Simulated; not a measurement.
Runs of the program on SiO2. It takes space group Ima2 (No. 46, orthorhombic). Conventional cell: a = 10.217 Å, b = 7.958 Å, c = 4.957 Å, α = 90.00°, β = 90.00°, γ = 90.00°. Around Si (site symmetry 1) lie 4 O at 1.61 to 1.62 Å. O (site symmetry 2) has 2 Si at 1.61 Å as nearest neighbours. O (site symmetry m) has 2 Si at 1.62 Å as nearest neighbours. O (site symmetry 1) has 2 Si at 1.62 Å as nearest neighbours.

```csv
task,level,cell,k mesh,cutoff (eV),points for each segment of the path,gap on the mesh (eV),pressure (GPa),relaxed volume (Å³/atom),largest force (eV/Å)
single point,PBE,as given,6 × 6 × 6,300,-,5.70,2.9,-,(c)
relaxation of cell and atoms,r2SCAN,relaxed,6 × 6 × 6,500,-,6.45,0.0,(a),-
relaxation of cell and atoms,LDA,relaxed,6 × 6 × 6,420,-,5.68,0.0,17.70,-
relaxation of cell and atoms,BLYP,relaxed,6 × 6 × 6,420,-,5.62,0.0,18.89,-
single point,PBE,as given,4 × 4 × 4,420,-,5.73,3.0,-,0.41
band structure,PBEsol,as given,6 × 6 × 6,420,10,5.75,(b),-,0.26
single point,PBE,as given,6 × 6 × 6,800,-,5.73,3.0,-,0.41
```

Alike in all rows: potentials or basis built-in PAW; no spin polarisation; smearing fermi-dirac 0.05 eV.

Fill in the values left out.

(a) 17.87; (b) 1.0; (c) 0.40.

Caveats: the PAW data sets come from PBE, with cores solved anew for the run's functional, which leaves a small shift of forces and pressure (some runs); the plane-wave basis is chosen anew once the cell has moved, so the energies of steps on either side of that aren't comparable (some runs); the pressure holds a Pulay correction of +17.4 GPa for the finite cutoff (some runs); the cutoff lies under the one recommended for these potentials (some runs); the volume moved by +13 % from the deposited cell, more than functionals usually miss (some runs).

A k mesh can miss the band edges.

Wall-clock times with 12 atoms in the input: PBE single point (3 runs), 3.1 to 25 s each; PBEsol band structure, 56 s; LDA cell relaxation, 2.7 min; BLYP cell relaxation, 2.9 min; r2SCAN cell relaxation, 3.2 min. They ran on 4 threads of Arm Neoverse V2. Launch command: `dft run input.yaml --threads 4 --pin off --max-ram 11264MiB --backend cpu --events-out ev --progress --plain --runs-dir out`. This isn't a like-for-like benchmark. The hosts were shared with other jobs. The program was a development build.
